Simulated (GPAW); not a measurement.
Crystal: Fe.

```xyz
1
Lattice="-1.4430 1.4430 1.4430 1.4430 -1.4430 1.4430 1.4430 1.4430 -1.4430" Properties=species:S:1:pos:R:3 pbc="T T T"
Fe    0.0000    0.0000    0.0000
```

```yaml
Program: GPAW 26.7.0
Task: relaxation of cell and atoms
Functional: PBE
Potentials_or_basis: GPAW PAW data sets (gpaw-data 1.2.1)
Cutoff: 600 eV
Basis: pw
k_mesh: 13 × 13 × 13
Occupations: fermi-dirac, width 0.05 eV
Spin: collinear spin, ferromagnetic start
Starting_moments: "[3.0] μB"
```

At the start: pressure -8.0 GPa; volume 12.02 Å³/atom.

Where does the relaxation end?

Over 3 steps the energy falls by 15.9 meV/atom and the volume is 11.45 Å³/atom (-4.7 %); space group Im-3m (No. 229, to 0.05 Å); moment 2.13 μB per cell.

Step by step:
```csv
step,energy change (eV),largest force (eV/Å),pressure (GPa),volume (Å³)
1,0.0000,0.0000,-7.97,12.02
2,-0.0091,0.0000,-5.67,11.81
3,-0.0159,0.0000,-0.40,11.45
```

Final structure:
```
CELL_PARAMETERS angstrom
-1.41992 1.41992 1.41992
1.41992 -1.41992 1.41992
1.41992 1.41992 -1.41992
ATOMIC_POSITIONS crystal
Fe 0.00000 0.00000 0.00000
```

Caveat: each step starts from the last one's moments, so a moment once lost doesn't come back; the real-space grid changes only in steps as the cell moves.

The PBE cell relaxation behind this took 45 s of wall time on one thread of Intel Xeon Platinum 8488C (Sapphire Rapids). The host was shared with other jobs, which can slow a run.
